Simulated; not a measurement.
SnAs under changes of volume

One of the cells (22.918 Å³/atom); the others are scaled copies at fixed shape and fractional positions:

```
CELL_PARAMETERS angstrom
0.00000 2.84050 2.84050
2.84050 0.00000 2.84050
2.84050 2.84050 0.00000
ATOMIC_POSITIONS crystal
Sn 0.00000 0.00000 0.00000
As 0.50000 0.50000 0.50000
```

```yaml
Program: an electronic-structure code
Functional: exchange-only PBE
Potentials_or_basis: built-in PAW
Cutoff: "420 eV (not typed: the program's choice for these potentials)"
k_mesh: 8 × 8 × 8
Occupations: fermi-dirac, width 0.05 eV
Spin: no spin polarisation
```

```csv
volume (Å³/atom),energy over the lowest point (meV/atom),pressure (GPa)
21.543,303.40,24.6
22.002,237.07,21.9
22.460,177.76,19.6
22.918,?,?
23.377,77.89,15.4
23.835,36.43,13.6
24.294,0.00,11.9
```

Question: What does the run at 22.918 Å³/atom give?

Answer: Energy over the lowest point 124.87 meV/atom; pressure 17.4 GPa.

Worked out: A Birch-Murnaghan fit of order 3 (a polynomial in V^(-2/3)) to the other rows has no minimum within the range. It gives 124.91 meV/atom at 22.918 Å³/atom, against the run's 124.87, and -dE/dV = 17.4 GPa, against 17.4.

Energies are extrapolated to zero smearing.

Caveats: the PAW data sets come from PBE, with cores solved anew for the run's functional, which leaves a small shift of forces and pressure.

Time and hardware: 7 timed runs behind this (inputs of 2 atoms) needed 1.1 to 1.4 s of wall time each (median 1.1 s), on 2 threads of Arm Neoverse V1. Launch command: `dft run input.yaml --threads 2 --pin off --max-ram 5120MiB --backend cpu --events-out ev --progress --plain --runs-dir out`. The hosts were shared, so the times are rough. The program was a development build.
